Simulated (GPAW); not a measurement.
The system is CaMn2P2.

```
Mn Ca P
1.0
     3.79455    0.00000    0.00000
    -1.89728    3.28618    0.00000
     0.00000    0.00000    6.78174
Mn Ca P
2 1 2
Direct
  0.66667 0.33333 0.38335
  0.33333 0.66667 0.61665
  0.00000 0.00000 0.00000
  0.33333 0.66667 0.28199
  0.66667 0.33333 0.71801
```

The cell is a database's computed one.

Base run:

* Program: GPAW 26.7.0
* Functional: PBEsol
* Potentials or basis: PAW data sets generated in the run's folder for this functional
* Cutoff: 600 eV
* Basis: pw
* k mesh: 6 × 6 × 3
* Occupations: fermi-dirac, width 0.05 eV
* Spin: no spin polarisation

Its results: band gap on the k mesh none (metal or under the smearing width); pressure -8.8 GPa; largest force 1.121 eV/Å.

**Question.** The run is repeated on the same cell with these changes: spin from no spin polarisation to collinear spin, ferromagnetic start. What comes out?

**Answer.** Band gap on the k mesh none (metal or under the smearing width); pressure -4.4 GPa; net moment 3.70 μB per cell; site moments Mn +1.86; Ca -0.00; P -0.07 μB; largest force 0.275 eV/Å.

Caveats: forces of over 1 eV/Å show positions far from the minimum, so gaps and moduli don't describe the material at rest (some runs).

Timing: of two timed runs behind this (PBEsol single point; inputs of 5 atoms), the shorter took 50 s of wall time and the longer 1.8 min, on one thread of Arm Neoverse V2. The hosts were shared, so the times are rough.
